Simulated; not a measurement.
**LiBr under changes of volume**

One of the cells (20.812 Å³/atom); the others are scaled copies at fixed shape and fractional positions:

```
Br Li
1.0
     0.00000    2.75065    2.75065
     2.75065    0.00000    2.75065
     2.75065    2.75065    0.00000
Br Li
1 1
Direct
  0.50000 0.50000 0.50000
  0.00000 0.00000 0.00000
```

- Program: an electronic-structure code
- Functional: LDA
- Potentials or basis: all-electron LAPW, scalar-relativistic
- Cutoff: 142 eV (chosen from the basis error)
- Basis error allowed: 0.001 eV/atom
- k mesh: 8 × 8 × 8
- Occupations: fermi-dirac, width 0.05 eV
- Spin: no spin polarisation

```tsv
volume (Å³/atom)	energy over the lowest point (meV/atom)	pressure (GPa)	gap on the mesh (eV)
19.563	0.00	-1.3	4.93
19.979	4.19	-1.9	4.83
20.395	9.70	-2.4	4.73
20.812	16.41	-2.8	4.64
21.228	?	?	?
21.644	32.84	-3.5	4.48
22.060	42.34	-3.8	4.40
```

Question: What does the run at 21.228 Å³/atom give?

Answer: Energy over the lowest point 24.16 meV/atom; pressure -3.2 GPa; gap on the mesh 4.56 eV.

Worked out: A Birch-Murnaghan fit of order 3 (a polynomial in V^(-2/3)) to the other rows has no minimum within the range. It gives 24.16 meV/atom at 21.228 Å³/atom, against the run's 24.16, and -dE/dV = -3.2 GPa, against -3.2. A straight line through the other rows of the gap, of slope -4.39 eV per unit of ln V (its deformation potential), gives 4.56 eV, against the run's 4.56.

Energies are extrapolated to zero smearing.

Spin-orbit coupling on Br is left out.

Cost: 7 timed runs behind this (LDA single point; inputs of 2 atoms) took 1.9 to 2.3 s of wall time each (median 2 s), on one thread of Intel Xeon Platinum 8488C (Sapphire Rapids). Launch command: `dft run input.yaml --threads 1 --pin off --max-ram 3072MiB --backend cpu --events-out ev --progress --plain --runs-dir out`. The hosts were shared, so the times are rough. The program was a development build.
